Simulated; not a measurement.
# LaGe3Ir under changes of volume

One of the cells (19.983 Å³/atom); the others are scaled copies at fixed shape and fractional positions:

```
CELL_PARAMETERS angstrom
-2.22362 2.22362 5.05176
2.22362 -2.22362 5.05176
2.22362 2.22362 -5.05176
ATOMIC_POSITIONS crystal
Ir 0.23877 0.23877 0.00000
La 0.57853 0.57853 0.00000
Ge 0.00049 0.00049 0.00000
Ge 0.84263 0.34263 0.50000
Ge 0.34263 0.84263 0.50000
```

The cell is a database's computed one.

* Program: an electronic-structure code
* Functional: PBE
* Potentials or basis: built-in PAW
* Cutoff: 420 eV (not typed: the program's choice for these potentials)
* k mesh: 8 × 8 × 8
* Occupations: fermi-dirac, width 0.05 eV
* Spin: no spin polarisation

| volume (Å³/atom) | energy over the lowest point (meV/atom) | pressure (GPa) | largest force (eV/Å) |
| --- | --- | --- | --- |
| 18.784 | ? | ? | ? |
| 19.183 | 26.49 | 7.6 | 0.285 |
| 19.583 | 11.13 | 4.8 | 0.169 |
| 19.983 | 2.53 | 2.2 | 0.102 |
| 20.382 | 0.00 | -0.1 | 0.042 |
| 20.782 | 2.87 | -2.2 | 0.126 |
| 21.182 | 10.58 | -4.0 | 0.209 |

Q: What does the run at 18.784 Å³/atom give?

A: Energy over the lowest point 49.45 meV/atom; pressure 10.9 GPa; largest force 0.412 eV/Å.

Worked out: A Birch-Murnaghan fit of order 3 (a polynomial in V^(-2/3)) to the other rows has its minimum at 20.36 Å³/atom with B0 = V·E''(V) = 111 GPa and B' = 4.7 at fixed shape and positions, which overstates the stiffness. It gives 49.37 meV/atom at 18.784 Å³/atom, against the run's 49.45, and -dE/dV = 10.8 GPa, against 10.9.

Energies are extrapolated to zero smearing.

Cost: 7 timed runs behind this (PBE single point; inputs of 5 atoms) took 15 to 21 s of wall time each (median 16 s), on 2 threads of Arm Neoverse V1. Launch command: `dft run input.yaml --threads 2 --pin off --max-ram 5120MiB --backend cpu --events-out ev --progress --plain --runs-dir out`. The hosts were shared, so the times are rough. The program was a development build.
